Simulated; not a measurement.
Runs of the program on Na2Te. Symmetry: Fm-3m, No. 225, cubic system. The conventional cell has a = 7.314 Å, b = 7.314 Å, c = 7.314 Å, α = 90.00°, β = 90.00°, γ = 90.00°. Te (site symmetry m-3m) is surrounded by 8 Na at 3.17 Å. Na (site symmetry -43m) has 4 Te at 3.17 Å as nearest neighbours.

```csv
task,level,cutoff (eV),basis error allowed,gap on the mesh (eV),pressure (GPa),V0 of scaled cells (Å³/atom),B0 (GPa)
band structure,PBEsol,131,0.002 eV/atom,1.95,-0.5,-,-
equation of state,PBEsol,-,0.001 eV/atom,-,-,31.72,20
band structure,LDA,132,0.002 eV/atom,(a),-1.6,-,-
equation of state,PBEsol,-,0.002 eV/atom,-,-,31.72,20
single point,PBEsol,145,0.001 eV/atom,1.95,-0.5,-,-
```

Alike in all rows: potentials or basis all-electron LAPW, scalar-relativistic; no spin polarisation; cell as given; k mesh 6 × 6 × 6; smearing fermi-dirac 0.05 eV.

**Question.** Estimate the missing entries.

**Answer.** (a) 1.84.

Caveats: spin-orbit coupling is left out, which moves the levels of the heavy elements (some runs).

A k mesh can miss the band edges, and the runs leave out spin-orbit coupling on Te.

Not every run made on this cell is shown here.

Wall times with 3 atoms in the input: PBEsol single point, 3 s; LDA band structure, 4.2 s; PBEsol band structure, 4.3 s; PBEsol equation of state (2 runs), 16 to 21 s each. They ran on 2 threads of Arm Neoverse V1. The times give a sense of scale, and aren't a controlled comparison. The hosts were shared, so the times are rough. The program was a development build.
